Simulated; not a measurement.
# Sb: the effect of target pressure

The system is Sb.

```xyz
4
Lattice="4.5277 0.0000 0.0000 0.0000 4.4211 0.0000 -1.3205 0.0000 6.3643" Properties=species:S:1:pos:R:3 pbc="T T T"
Sb    0.6363    1.1053    4.3511
Sb    3.2336    3.3158    4.8545
Sb   -0.0264    1.1053    1.5099
Sb    2.5709    3.3158    2.0132
```

This isn't the form of Sb at room conditions, which is rhombohedral.

Alike in all runs:

```yaml
Program: an electronic-structure code
Task: relaxation of cell and atoms
Functional: PBEsol
Potentials_or_basis: built-in PAW
Cutoff: "420 eV (not typed: the program's choice for these potentials)"
k_mesh: 6 × 6 × 4
Occupations: fermi-dirac, width 0.05 eV
Spin: no spin polarisation
```

Each run relaxes the cell or the atoms first.

| target pressure | relaxed volume (Å³/atom) |
| --- | --- |
| 0 GPa | 28.80 |
| 2 GPa | 27.88 |
| 5 GPa | 26.48 |
| 10 GPa | 24.50 |
| 20 GPa | ? |
| 30 GPa | 20.30 |

What does the run with target pressure 20 GPa give?

Relaxed volume 22.12 Å³/atom.

Worked out: In Murnaghan's law V^(-B') rises as a straight line in P. The other rows fit best with B' = 2.9, V0 = 28.88 Å³/atom and B0 = 49 GPa, which gives 22.04 Å³/atom at 20 GPa, against the run's 22.12.

Caveats: the plane-wave basis is chosen anew once the cell has moved, so the energies of steps on either side of that aren't comparable; the PAW data sets come from PBE, with cores solved anew for the run's functional, which leaves a small shift of forces and pressure; the volume moved by over 15 % (some runs).

Time and hardware: 6 timed runs behind this (PBEsol cell relaxation; inputs of 4 atoms) took 92 s to 3.6 min of wall time each (median 2.3 min), on 2 threads of Intel Xeon Platinum 8259CL (Skylake/Cascade Lake). Launch command: `dft run input.yaml --threads 2 --pin off --max-ram 5632MiB --backend cpu --events-out ev --progress --plain --runs-dir out`. The hosts were shared, and the program was a development build.
